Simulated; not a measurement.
**BaGaSi on a mismatched substrate**

Theory: DFT PBEsol, scalar-relativistic, plane waves, PAW. Settings: 420 eV cutoff, 12×12×8 k-mesh, Gaussian smearing of 0.10 eV, no spin polarisation.

The relaxed crystal:

```xyz
3
Lattice="4.2120 0.0000 0.0000 -2.1060 3.6477 0.0000 0.0000 0.0000 5.0432" Properties=species:S:1:pos:R:3 pbc="T T T"
Ba    0.0000    0.0000    0.0000
Ga    0.0000    2.4318    2.5216
Si    2.1060    1.2159    2.5216
```

The a-b plane is strained alike in both directions, as on a substrate, while c and the atoms relax within the symmetry that the strain leaves. Stress is positive in compression; energies are free energies at the smearing used, per atom. In a metal the modulus and the response of c depend on the k mesh and the smearing, and in simple metals such as Al they can be off by tens of per cent.

| strain (%) | c (Å) | σ in plane (GPa) | ΔE (meV/atom) |
| --- | --- | --- | --- |
| -6.0 | 5.2187 | 11.39 | 97.42 |
| -4.0 | 5.1609 | 6.83 | 40.51 |
| -2.0 | 5.1037 | 3.06 | 9.39 |
| +0.0 | 5.0432 | -0.03 | 0.00 |
| +2.0 | 4.9827 | -2.37 | 8.18 |
| +4.0 | 4.9188 | -4.26 | 29.89 |
| +6.0 | 4.8504 | -5.56 | 62.65 |

Q: Get the biaxial modulus twice, from the stresses and from the energies of the innermost pair.

A: From stress: M = −Δσ/Δε = (3.06 − (-2.37)) / 0.040 = 136 GPa. Two in-plane directions each store σε/2, so the energy density is Mε²: M = (mean ΔE)/(V ε²) = 8.79 meV / (25.828 Å³ × 0.020²) × 0.16022 GPa Å³/meV = 136 GPa. The two agree.

Q: How well does Mε², with M from the stresses, predict the outermost points?

A: 78.7 meV predicted against 97.4 computed at -6.0 %; 78.7 meV predicted against 62.6 computed at +6.0 %. Compression costs more than stretching, the usual sign of bonds that stiffen as they shorten.

Q: How does c respond, and up to what thickness can a film with 1 % or 2 % misfit stay coherent on a thick substrate?

A: c answers with ε_c = −0.60 ε. In an isotropic solid that ratio is 2ν/(1 − ν), so ν = r/(2 + r) = 0.23. A film of thickness h stores Mε²h per area, 13.6 mJ/m² per nm at 1 %. The Matthews–Blakeslee balance for pure edge misfit dislocations, h = b/(8πf(1 + ν)) × (ln(h/b) + 1), with b taken as the in-plane vector a = 4.21 Å, solved by iteration, gives 4.6 nm at f = 1 % and 1.6 nm at 2 %. This is an isotropic estimate in which the moduli cancel; the real Burgers vector, glide system, anisotropy and slow kinetics can shift it by a factor of a few, mostly upward.

Wall times with 3 atoms in the input, where recorded: PBEsol single point, 15 s; PBEsol cell relaxation (6 runs), 32 to 54 s each. They ran on one thread (processor not recorded). This isn't a like-for-like benchmark. The program was a development build.
